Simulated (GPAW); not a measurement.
A run of GPAW 26.7.0 is set up as follows.

The input run.py:

```python
from ase import Atoms
from ase.eos import EquationOfState
from ase.io import Trajectory
from ase.units import GPa
from gpaw import GPAW, PW

atoms = Atoms(['Br', 'Br', 'Mg'],
              cell=[[3.81, 0.0, 0.0],
                    [-1.905, 3.2995567884, 0.0],
                    [0.0, 0.0, 6.26]],
              scaled_positions=[[0.6666666667, 0.3333333333, 0.75],
                                [0.3333333333, 0.6666666667, 0.25],
                                [0.0, 0.0, 0.0]],
              pbc=True)

traj = Trajectory('eos.traj', 'w')
volumes, energies = [], []
for x in [0.94, 0.96, 0.98, 1.0, 1.02, 1.04, 1.06]:
    a = atoms.copy()
    a.set_cell(atoms.cell * x**(1 / 3), scale_atoms=True)
    calc = GPAW(mode=PW(800),
                xc='LDA',
                kpts={'size': (7, 7, 4), 'gamma': True},
                occupations={'name': 'fermi-dirac', 'width': 0.05},
                nbands=22,
                convergence={'density': 1e-05, 'energy': 1e-05},
                maxiter=150,
                txt=f'eos-{x:.2f}.txt')
    a.calc = calc
    energies.append(a.get_potential_energy(force_consistent=True))
    volumes.append(a.get_volume())
    p = -a.get_stress()[:3].mean() / GPa
    calc.write(f'eos-{x:.2f}.gpw')
    traj.write(a)
    print(f'{x:.2f} {volumes[-1]:10.4f} A^3 {energies[-1]:14.6f} eV {p:9.3f} GPa', flush=True)

v0, e0, B = EquationOfState(volumes, energies, eos='birchmurnaghan').fit()
print(f'V0 = {v0:.4f} A^3, E0 = {e0:.6f} eV, B0 = {B / GPa:.2f} GPa')
```

Potentials or basis: the program's PAW data sets (release 1.2.1) made for this functional, pw.

Launch:

```sh
$ OMP_NUM_THREADS=1 python run.py
```

Problem. Estimate the equilibrium volume.

Solution. 24.57 Å³/atom (rough: see the caveat).

Problem. What does it give for the bulk modulus at fixed shape and positions?

Solution. 46 GPa (rough).

Energy against volume, from the lowest point:
| volume (Å³/atom) | energy (meV/atom) |
| --- | --- |
| 24.658 | 0.00 |
| 25.183 | 2.05 |
| 25.707 | 6.90 |
| 26.232 | 14.26 |
| 26.757 | 23.84 |
| 27.281 | 35.41 |
| 27.806 | 48.75 |

Caveat: the minimum lies near or beyond the end of the volumes run; the cell was scaled at fixed shape and fractional positions, which overstates the stiffness of a crystal with free parameters, most of all of layers and chains.

Cost: the LDA equation of state behind this (3 atoms in its input) took 3.8 min of wall time on one thread of Arm Neoverse V2. The host was shared with other jobs, which can slow a run.
